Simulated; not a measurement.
Frozen normal mode in BAs

Level of theory: DFT PBE, scalar-relativistic, plane waves, PAW. The runs took a 420 eV cutoff, a Γ-centred 12×12×10 mesh and Gaussian smearing (0.05 eV). No spin polarisation. Energies are free energies at this smearing, counted from the undisturbed cell; pressure is positive in compression.

Zero of the scan (relaxed at this level):

```
B As
1.0
     0.00000   -2.40441   -2.40441
    -2.40441    0.00000   -2.40441
     2.40441    2.40441   -4.80882
B As
2 2
Direct
  0.00000 0.00000 0.00000
  0.50000 0.50000 0.50000
  0.37500 0.37500 0.87500
  0.87500 0.87500 0.37500
```

A zone-centre mode of this cell is frozen in: each atom moves by x times its row below, so x is the largest displacement.
```
atom ux uy uz
  B1   0.717  -0.359   0.359
  B2  -0.717   0.359  -0.359
 As3   0.817  -0.408   0.408
 As4  -0.817   0.408  -0.408
```

```
  x (Å)  ΔE (meV/cell) force along the mode (eV/Å) pressure (GPa) gap on the mesh (eV)
-0.3000          544.2                         3.67            -0.9                  0.33
-0.1500          133.8                         1.80            -0.3                  1.03
 0.0000            0.0                         0.00             0.0                  1.21
 0.0375            8.3                        -0.44             0.0                  1.20
 0.0750           33.2                        -0.89             0.0                  1.17
 0.1125           75.0                        -1.34            -0.1                  1.11
 0.1875          210.0                        -2.27            -0.4                  0.93
 0.2250          303.7                        -2.74            -0.6                  0.78
 0.2625          415.2                        -3.21            -0.7                  0.56
```

By symmetry 0.3000 repeats -0.3000, -0.2250 repeats 0.2250, 0.1500 repeats -0.1500, -0.0750 repeats 0.0750 in energy, with the opposite slope along the path.

Run times: 9 of the runs behind this (PBE single point; inputs of 4 atoms) took 11 to 22 s of wall time each (median 16 s), on 2 threads of Intel Xeon 6975P-C (Granite Rapids). Launch command: `dft run input.yaml --threads 2 --pin off --max-ram 5120MiB --backend cpu --events-out ev --progress --plain --runs-dir out`. The hosts were shared, and the program was a development build.
